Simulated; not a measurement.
NaBi on a mismatched substrate

Method: DFT PBEsol, scalar-relativistic, plane waves, PAW. Settings: 420 eV cutoff, 12×12×10 k-mesh, Gaussian smearing of 0.10 eV, no spin polarisation.

The relaxed crystal:

```xyz
2
Lattice="3.3643 0.0000 0.0000 0.0000 3.3643 0.0000 0.0000 0.0000 4.8967" Properties=species:S:1:pos:R:3 pbc="T T T"
Na    1.6821    1.6821    2.4483
Bi    0.0000    0.0000    0.0000
```

The a-b plane is strained alike in both directions, as on a substrate, while c and the atoms relax within the symmetry that the strain leaves. Stress is positive in compression; energies are free energies at the smearing used, per atom. In a metal the modulus and the response of c depend on the k mesh and the smearing, and in simple metals such as Al they can be off by tens of per cent.

Spin–orbit coupling is left out, which can shift energies with elements as heavy as these.

| strain (%) | c (Å) | σ in plane (GPa) | ΔE (meV/atom) |
| --- | --- | --- | --- |
| -4.5 | 5.0289 | 5.08 | 37.18 |
| -3.0 | 4.9707 | 3.25 | 16.08 |
| -1.5 | 4.9344 | 1.52 | 3.84 |
| +0.0 | 4.8967 | 0.03 | 0.00 |
| +1.5 | 4.8526 | -1.11 | 3.03 |
| +3.0 | 4.8032 | -1.96 | 11.19 |
| +4.5 | 4.7327 | -2.61 | 23.16 |

Task: Get the biaxial modulus twice, from the stresses and from the energies of the innermost pair.

Result: From stress: M = −Δσ/Δε = (1.52 − (-1.11)) / 0.030 = 88 GPa. Two in-plane directions each store σε/2, so the energy density is Mε²: M = (mean ΔE)/(V ε²) = 3.44 meV / (27.711 Å³ × 0.015²) × 0.16022 GPa Å³/meV = 88 GPa. The two agree.

Task: How well does Mε², with M from the stresses, predict the outermost points?

Result: 30.7 meV predicted against 37.2 computed at -4.5 %; 30.7 meV predicted against 23.2 computed at +4.5 %. Compression costs more than stretching, the usual sign of bonds that stiffen as they shorten.

Task: How does c respond, and up to what thickness can a film with 1 % or 2 % misfit stay coherent on a thick substrate?

Result: c answers with ε_c = −0.56 ε. In an isotropic solid that ratio is 2ν/(1 − ν), so ν = r/(2 + r) = 0.22. A film of thickness h stores Mε²h per area, 8.8 mJ/m² per nm at 1 %. The Matthews–Blakeslee balance for pure edge misfit dislocations, h = b/(8πf(1 + ν)) × (ln(h/b) + 1), with b taken as the in-plane vector a = 3.36 Å, solved by iteration, gives 3.7 nm at f = 1 % and 1.3 nm at 2 %. This is an isotropic estimate in which the moduli cancel; the real Burgers vector, glide system, anisotropy and slow kinetics can shift it by a factor of a few, mostly upward.

Wall-clock times with 2 atoms in the input, where recorded: PBEsol single point, 4.5 s; PBEsol cell relaxation (6 runs), 19 to 38 s each. They ran on one thread (processor not recorded). Each time covers all that its run computed. The program was a development build.
